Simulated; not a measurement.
## Structure relaxation of Nb3As

All numbers below come from DFT PBE, scalar-relativistic, plane waves, PAW.

The start is a database structure of Nb3As, space group P4_2/n (No. 86).

The final relaxation ran on this input, with the default PAW datasets:

```yaml
crystal:
  lattice:
    - [10.3464563866, 0.0, 0.0]
    - [0.0, 10.3464563866, 0.0]
    - [0.0, 0.0, 5.24691737]
  atoms:
    - { symbol: Nb, position: [0.9154237, 0.40580456, 0.47651577] }
    - { symbol: Nb, position: [0.09419544, 0.4154237, 0.97651577] }
    - { symbol: Nb, position: [0.90580456, 0.5845763, 0.97651577] }
    - { symbol: Nb, position: [0.0845763, 0.59419544, 0.47651577] }
    - { symbol: Nb, position: [0.5845763, 0.09419544, 0.02348423] }
    - { symbol: Nb, position: [0.40580456, 0.0845763, 0.52348423] }
    - { symbol: Nb, position: [0.59419544, 0.9154237, 0.52348423] }
    - { symbol: Nb, position: [0.4154237, 0.90580456, 0.02348423] }
    - { symbol: Nb, position: [0.85121829, 0.01175775, 0.26942216] }
    - { symbol: Nb, position: [0.48824225, 0.35121829, 0.76942216] }
    - { symbol: Nb, position: [0.51175775, 0.64878171, 0.76942216] }
    - { symbol: Nb, position: [0.14878171, 0.98824225, 0.26942216] }
    - { symbol: Nb, position: [0.64878171, 0.48824225, 0.23057784] }
    - { symbol: Nb, position: [0.01175775, 0.14878171, 0.73057784] }
    - { symbol: Nb, position: [0.98824225, 0.85121829, 0.73057784] }
    - { symbol: Nb, position: [0.35121829, 0.51175775, 0.23057784] }
    - { symbol: Nb, position: [0.80630208, 0.28631601, 0.9895531] }
    - { symbol: Nb, position: [0.21368399, 0.30630208, 0.4895531] }
    - { symbol: Nb, position: [0.78631601, 0.69369792, 0.4895531] }
    - { symbol: Nb, position: [0.19369792, 0.71368399, 0.9895531] }
    - { symbol: Nb, position: [0.69369792, 0.21368399, 0.5104469] }
    - { symbol: Nb, position: [0.28631601, 0.19369792, 0.0104469] }
    - { symbol: Nb, position: [0.71368399, 0.80630208, 0.0104469] }
    - { symbol: Nb, position: [0.30630208, 0.78631601, 0.5104469] }
    - { symbol: As, position: [0.79343575, 0.02170575, 0.77103156] }
    - { symbol: As, position: [0.47829425, 0.29343575, 0.27103156] }
    - { symbol: As, position: [0.52170575, 0.70656425, 0.27103156] }
    - { symbol: As, position: [0.20656425, 0.97829425, 0.77103156] }
    - { symbol: As, position: [0.70656425, 0.47829425, 0.72896844] }
    - { symbol: As, position: [0.02170575, 0.20656425, 0.22896844] }
    - { symbol: As, position: [0.97829425, 0.79343575, 0.22896844] }
    - { symbol: As, position: [0.29343575, 0.52170575, 0.72896844] }
basis:
  ecutwfc: 420
kpoints:
  mp_grid: { grid: [4, 4, 8] }
hamiltonian:
  xc: pbe
scf:
  occupations: { method: gaussian, width: 0.1 }
output:
  forces: true
  stress: true
  eigenvalues: true
relax:
  adjacent_minimum: "off"
  f_tol: 0.01
  max_steps: 80
  cell: { stress_tol: 0.05 }
```

Launched as:

```bash
dft run input.yaml --threads 4 --pin off --max-ram 10240MiB --backend cpu --events-out ev --progress --plain --runs-dir out
```

Time: 11 min on 4 threads of Arm Neoverse V2, with other jobs on the host, peak memory 4.8 GiB.

End of the output:

```
SCF converged after 8 iterations
Free energy (F): -148117.892738 eV
Harris-Foulkes:  -148117.892738 eV  (|F-HF|=2.91e-11)
Internal energy: -148117.780745 eV  (E = F + TS)
E sigma→0 (E₀):  -148117.836742 eV
Entropy (-TS):   -0.111993 eV (-3.500 meV/atom)
Fermi energy:    17.697572 eV
--- Per-component energies (eV) ---
  E_band       = -2893.450314
  E_kinetic    = 10304.690905
  E_local      = -28426.380656  (includes V_loc(G=0)·N_el)
  E_nonlocal   = -2487.711266
  E_hartree    = 12108.283675
  E_xc         = -4857.360360
  E_vxc        = -5761.005866  (∫ρ·V_xc dr)
  E_paw        = -88453.371698  (= ΣΔE_a)
  E_vpaw       = -739.611015  (= ΣTr[D̂ρ^β])
  E_aug_tail   = 0.000236  (compensation charges beyond the density's cutoff)
  E_ewald      = -46305.931582
  E_smearing   = -0.111993  (= −TS)
  E_closure    =  0.000000  (closes the sum)
  Σ components = -148117.892738   (vs F -148117.892738, Δ=0.00e0)
--- Forces (eV/Å), atoms counted from 1 ---
  atom   1  Nb     0.00184956     0.00752086    -0.00033989
  atom   2  Nb    -0.00752086     0.00184956    -0.00033989
  atom   3  Nb     0.00752086    -0.00184956    -0.00033989
  atom   4  Nb    -0.00184956    -0.00752086    -0.00033989
  atom   5  Nb    -0.00184956    -0.00752086     0.00033989
  atom   6  Nb     0.00752086    -0.00184956     0.00033989
  atom   7  Nb    -0.00752086     0.00184956     0.00033989
  atom   8  Nb     0.00184956     0.00752086     0.00033989
  atom   9  Nb    -0.00834330    -0.00823637     0.00004304
  atom  10  Nb     0.00823637    -0.00834330     0.00004304
  atom  11  Nb    -0.00823637     0.00834330     0.00004304
  atom  12  Nb     0.00834330     0.00823637     0.00004304
  atom  13  Nb     0.00834330     0.00823637    -0.00004304
  atom  14  Nb    -0.00823637     0.00834330    -0.00004304
  atom  15  Nb     0.00823637    -0.00834330    -0.00004304
  atom  16  Nb    -0.00834330    -0.00823637    -0.00004304
  atom  17  Nb    -0.00214067    -0.00156009    -0.00477651
  atom  18  Nb     0.00156009    -0.00214067    -0.00477651
  atom  19  Nb    -0.00156009     0.00214067    -0.00477651
  atom  20  Nb     0.00214067     0.00156009    -0.00477651
  atom  21  Nb     0.00214067     0.00156009     0.00477651
  atom  22  Nb    -0.00156009     0.00214067     0.00477651
  atom  23  Nb     0.00156009    -0.00214067     0.00477651
  atom  24  Nb    -0.00214067    -0.00156009     0.00477651
  atom  25  As    -0.00134958     0.00729818     0.00090375
  atom  26  As    -0.00729818    -0.00134958     0.00090375
  atom  27  As     0.00729818     0.00134958     0.00090375
  atom  28  As     0.00134958    -0.00729818     0.00090375
  atom  29  As     0.00134958    -0.00729818    -0.00090375
  atom  30  As     0.00729818     0.00134958    -0.00090375
  atom  31  As    -0.00729818    -0.00134958    -0.00090375
  atom  32  As    -0.00134958     0.00729818    -0.00090375
  max |Σ_I F_I| component: 9.54e-18 eV/Å
--- Stress (GPa, compression-positive) ---
        0.038051       0.000000       0.000000
        0.000000       0.038051       0.000000
        0.000000       0.000000       0.006281
  P = ⅓ Tr σ = 0.0275 GPa (0.275 kbar)
--- Relaxed structure (5 steps of the walk, 4 accepted, 1 SCFs on fresh bases) ---
  F+E_penalty+E_count = -148117.89273825 eV   max|allowed force component| = 8.343e-3 eV/Å   (the final SCF, on the basis selected at the relaxed cell)
  cell:  # Å, volume = 558.9520 Å³
    - [10.339298, 0.000000, 0.0]
    - [0.000000, 10.339298, 0.0]
    - [0.0, 0.0, 5.228684]
  atoms:
    - { symbol: Nb, position: [0.915392, 0.406788, 0.479906] }
    - { symbol: Nb, position: [0.093212, 0.415392, 0.979906] }
    - { symbol: Nb, position: [0.906788, 0.584608, 0.979906] }
    - { symbol: Nb, position: [0.084608, 0.593212, 0.479906] }
    - { symbol: Nb, position: [0.584608, 0.093212, 0.020094] }
    - { symbol: Nb, position: [0.406788, 0.084608, 0.520094] }
    - { symbol: Nb, position: [0.593212, 0.915392, 0.520094] }
    - { symbol: Nb, position: [0.415392, 0.906788, 0.020094] }
    - { symbol: Nb, position: [0.850852, 0.010194, 0.266819] }
    - { symbol: Nb, position: [0.489806, 0.350852, 0.766819] }
    - { symbol: Nb, position: [0.510194, 0.649148, 0.766819] }
    - { symbol: Nb, position: [0.149148, 0.989806, 0.266819] }
    - { symbol: Nb, position: [0.649148, 0.489806, 0.233181] }
    - { symbol: Nb, position: [0.010194, 0.149148, 0.733181] }
    - { symbol: Nb, position: [0.989806, 0.850852, 0.733181] }
    - { symbol: Nb, position: [0.350852, 0.510194, 0.233181] }
    - { symbol: Nb, position: [0.804676, 0.286929, 0.991559] }
    - { symbol: Nb, position: [0.213071, 0.304676, 0.491559] }
    - { symbol: Nb, position: [0.786929, 0.695324, 0.491559] }
    - { symbol: Nb, position: [0.195324, 0.713071, 0.991559] }
    - { symbol: Nb, position: [0.695324, 0.213071, 0.508441] }
    - { symbol: Nb, position: [0.286929, 0.195324, 0.008441] }
    - { symbol: Nb, position: [0.713071, 0.804676, 0.008441] }
    - { symbol: Nb, position: [0.304676, 0.786929, 0.508441] }
    - { symbol: As, position: [0.793443, 0.019132, 0.768117] }
    - { symbol: As, position: [0.480868, 0.293443, 0.268117] }
    - { symbol: As, position: [0.519132, 0.706557, 0.268117] }
    - { symbol: As, position: [0.206557, 0.980868, 0.768117] }
    - { symbol: As, position: [0.706557, 0.480868, 0.731883] }
    - { symbol: As, position: [0.019132, 0.206557, 0.231883] }
    - { symbol: As, position: [0.980868, 0.793443, 0.231883] }
    - { symbol: As, position: [0.293443, 0.519132, 0.731883] }
```

Absolute energies hang on the potentials; compare differences alone.

The result has space group P4_2/n (No. 86). Around Nb on Wyckoff site g (8 atoms of the primitive cell) lie 1 Nb at 2.60 Å, 2 As at 2.64–2.67 Å and 11 Nb at 3.03–3.27 Å; around Nb on Wyckoff site g (8 atoms of the primitive cell) lie 4 As at 2.62–2.69 Å and 2 Nb at 2.89–2.93 Å (next Nb at 3.09 Å); Nb on Wyckoff site g (8 atoms of the primitive cell) is coordinated by 2 As at 2.63–2.68 Å, 3 Nb at 2.87–2.93 Å and 1 As at 3.01 Å (next Nb at 3.03 Å); around As lie 8 Nb at 2.62–2.69 Å and 1 Nb at 3.01 Å.

Against the elements it lies at -0.44 eV/atom. Energies over the elements count from the elements' standard structures at the same level, with no empirical corrections.

The k mesh leaves about 4 meV/atom of noise in metals.

A structure relaxed within its symmetry needn't be a true minimum.